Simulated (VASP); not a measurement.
The system is MoSe2, a slab with vacuum.

```
Mo Se
1.0
     3.32115    0.00000    0.00000
    -1.66058    2.87620    0.00000
     0.00000    0.00000   36.04450
Mo Se
4 8
Direct
  0.33333 0.66667 0.09444
  0.33333 0.66667 0.71746
  0.66667 0.33333 0.28254
  0.66667 0.33333 0.90556
  0.66667 0.33333 0.04854
  0.66667 0.33333 0.67162
  0.33333 0.66667 0.23664
  0.33333 0.66667 0.85967
  0.66667 0.33333 0.14033
  0.66667 0.33333 0.76336
  0.33333 0.66667 0.32838
  0.33333 0.66667 0.95146
```

* Program: VASP 6.6.1
* Task: single point
* Functional: PBE
* Potentials or basis: VASP PAW PBE potentials, release 64 (Mo_sv, Se)
* Cutoff: 520 eV
* k mesh: 9 × 9 × 1
* Occupations: fermi-dirac, width 0.05 eV
* Spin: no spin polarisation

On this cell: largest force 0.296 eV/Å; band gap on the k mesh 1.18 eV, indirect (least direct gap 1.39 eV).

The same run follows on a disturbed copy (atoms moved at random, drawn with an rms of 0.05 Å):

```xyz
12
Lattice="3.3212 0.0000 0.0000 -1.6606 2.8762 0.0000 0.0000 0.0000 36.0445" Properties=species:S:1:pos:R:3 pbc="T T T"
Mo   -0.0539    1.9331    3.4183
Mo    0.0303    1.9269   25.8880
Mo    1.6622    0.9947   10.1784
Mo    1.6512    0.9822   32.6571
Se    1.6707    0.9347    1.7936
Se    1.6723    1.0024   24.2014
Se    0.0038    1.9033    8.5450
Se   -0.0063    1.8983   30.9891
Se    1.6067    0.9024    5.0316
Se    1.6555    0.9665   27.4810
Se    0.0206    1.9701   11.8709
Se   -0.0092    1.9520   34.3375
```

What does the disturbed cell give?

The energy moves by +13.9 meV/atom; largest force 1.434 eV/Å; band gap on the k mesh 1.02 eV, indirect (least direct gap 1.25 eV).

Forces on the atoms (eV/Å):
```
Mo   0.591 -1.053 -0.168
Mo  -0.501  0.263 -1.317
Mo   0.165 -0.306  0.817
Mo   0.029 -0.259  0.173
Se  -0.550  0.355 -0.833
Se   0.161 -0.259  0.087
Se  -0.028  0.412 -0.525
Se  -0.026  0.328 -0.013
Se  -0.037  0.702  1.001
Se   0.339 -0.005  1.184
Se  -0.140 -0.107 -0.246
Se  -0.003 -0.071 -0.160
```

A k mesh can miss the band edges.

Of two timed runs behind this (PBE single point; inputs of 12 atoms), the shorter took 6.8 min of wall time and the longer 25 min, on one MPI rank of Intel Xeon 6975P-C (Granite Rapids). Launch command: `mpirun -np 1 vasp_std > vasp.out`. The hosts were shared with other jobs.
